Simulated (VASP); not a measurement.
CaPb3 under changes of volume

One of the cells (29.835 Å³/atom); the others are scaled copies at fixed shape and fractional positions:

```
CELL_PARAMETERS angstrom
4.92339 0.00000 0.00000
0.00000 4.92339 0.00000
0.00000 0.00000 4.92339
ATOMIC_POSITIONS crystal
Pb 0.50000 0.50000 0.00000
Pb 0.50000 0.00000 0.50000
Pb 0.00000 0.50000 0.50000
Ca 0.00000 0.00000 0.00000
```

* Program: VASP 6.6.1
* Functional: PBE
* Potentials or basis: VASP PAW PBE potentials, release 64 (Pb_d, Ca_sv)
* Cutoff: 520 eV
* k mesh: 6 × 6 × 6
* Occupations: fermi-dirac, width 0.05 eV
* Spin: no spin polarisation

```csv
volume (Å³/atom),energy over the lowest point (meV/atom),pressure (GPa)
27.495,43.44,5.0
28.080,27.15,3.8
28.665,15.11,2.7
29.835,?,?
30.420,0.00,0.1
31.006,0.72,-0.6
```

What does the run at 29.835 Å³/atom give?

Energy over the lowest point 1.95 meV/atom; pressure 0.9 GPa.

Worked out: A Birch-Murnaghan fit of order 3 (a polynomial in V^(-2/3)) to the other rows has its minimum at 30.54 Å³/atom with B0 = V·E''(V) = 37 GPa and B' = 5.2. It gives 1.93 meV/atom at 29.835 Å³/atom, against the run's 1.95, and -dE/dV = 0.9 GPa, against 0.9.

Energies are extrapolated to zero smearing.

Timing: 6 timed runs behind this (PBE equation of state; inputs of 4 atoms) took 29 to 54 s of wall time each (median 45 s), on one MPI rank of Intel Xeon Platinum 8559C (Emerald Rapids). Launch command: `mpirun -np 1 vasp_std > vasp.out`. The hosts were shared, so the times are rough.
